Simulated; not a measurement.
A 6-atom cell of WP2 started from a crystallographic database, relaxed with r2SCAN. P has 1 P at 2.16 Å and 4 W at 2.49–2.50 Å; P has 1 P at 2.16 Å and 3 W at 2.50–2.51 Å; W has 7 P at 2.49–2.51 Å.

Space group Cmc2_1 (No. 36). a = 3.185 Å, b = 11.168 Å, c = 4.989 Å, α = 90.00°, β = 90.00°, γ = 90.00°
```tsv
atom	site	symmetry	x	y	z
P	4a	m..	0.5000	0.9308	0.1175
P	4a	m..	0.5000	0.7994	0.8004
W	4a	m..	0.5000	0.5934	0.9991
```

The questions ask for values computed with a plane-wave code on this geometry. The values are computed, non-magnetic, and not measurements.

Given (8×8×6 mesh): With r2SCAN the bands overlap by 0.57 eV (counted from 1, band 24 peaks at S and band 25 bottoms out at k = (1/4, -3/8, 0)): no gap.

Task: How does the gap change from r2SCAN to LDA (8×8×6)?

Result: LDA gives no gap: the lowest nominally empty band dips 0.56 eV below the top of the last filled one (its bottom at k = (1/4, -3/8, 0), the top at S), so the cell is a metal or semimetal at this level.

Task: What does PBE give for the gap (8×8×6 mesh)?

Result: PBE gives no gap: the lowest nominally empty band dips 0.56 eV below the top of the last filled one (its bottom at k = (1/4, -3/8, 0), the top at S), so the cell is a metal or semimetal at this level.

Task: Roughly how does the cost of the LDA run (8×8×6) compare with r2SCAN's (8×8×6)?

Result: About 0.5 times as much (50 core-seconds against 90 core-seconds, on 4 threads of Arm Neoverse N1, on a shared host).

Task: What do these levels agree on?

Result: No level opens a gap, but no hybrid is among them, and semilocal functionals can close a real gap.

Where an edge lies off the special points, it is a point of the mesh or the k point where a search put PBE's edge or least direct gap, reused for the other functionals, whose own edges may lie a little apart.

Coordinates of k points refer to the reciprocal vectors of the primitive cell of the runs.
